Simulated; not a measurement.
## CsHS2O7: 33S NMR of the central transition

Cell: a Materials Project structure (computed, not necessarily an observed phase).

Space group P-1 (No. 2); a = 5.5248, b = 8.2110, c = 8.8984 Å, α = 94.37°, β = 101.95°, γ = 105.79°.

```csv
site,Wyckoff,site symmetry,x,y,z
Cs,2i,1,0.8039,0.1913,0.8631
H,2i,1,0.1813,0.3821,0.3519
S5,2i,1,0.5215,0.3626,0.1865
S7,2i,1,0.8435,0.1916,0.3844
O9,2i,1,0.6129,0.2806,0.3535
O11,2i,1,0.8431,0.0966,0.2413
O13,2i,1,0.8000,0.1065,0.5151
O15,2i,1,0.0928,0.3443,0.4395
O17,2i,1,0.3591,0.4571,0.2416
O19,2i,1,0.7583,0.4674,0.1558
O21,2i,1,0.3801,0.2137,0.0717
```

One atom of each set is listed.

Computed with an electronic-structure code: DFT, r2SCAN, plane waves and PAW, scalar-relativistic, 500 eV cutoff, Γ-centred 4×3×3 k-points, Fermi–Dirac smearing 0.02 eV.

33S has I = 3/2 and Q = -69.40 mb (Pyykkö 2018); at 9.4 T its Larmor frequency is ν₀ = 30.8 MHz. Only the quadrupole interaction is simulated: positions count from each site's isotropic chemical shift, and shift anisotropy, dipolar and J coupling are left out.

Q: What does the 33S spectrum (static powder) show for each site?

A: 

```tsv
site	first shell	C_Q (MHz)	η	P_Q (MHz)	δ_QIS (ppm)	breadth (kHz)
S5	4 O at 1.45–1.72 Å	-14.4	0.15	14.5	-5550	1000
S7	4 O at 1.43–1.62 Å	12.0	0.68	12.9	-4400	988
```

δ_QIS = −(ν_Q²/30ν₀²)[I(I+1) − 3/4](1 + η²/3) × 10⁶ ppm with ν_Q = 3|C_Q|/[2I(2I−1)]; it falls as 1/B₀² in ppm, and the breadth as 1/B₀ in kHz.

With ν_Q/ν₀ up to 0.23, terms beyond second order are no longer negligible.

The largest force is 0.6 eV/Å, so the atoms aren't at the calculated equilibrium and relaxing them would move these values.

Cost: the run behind this (22 atoms in its input) took 2.7 min of wall time on one thread of Arm Neoverse V1. Launch command: `dft run input.yaml --threads 1 --pin off --max-ram 2560MiB --backend cpu --events-out ev --progress --plain --runs-dir out`. The host was shared with other jobs. The program was a development build.
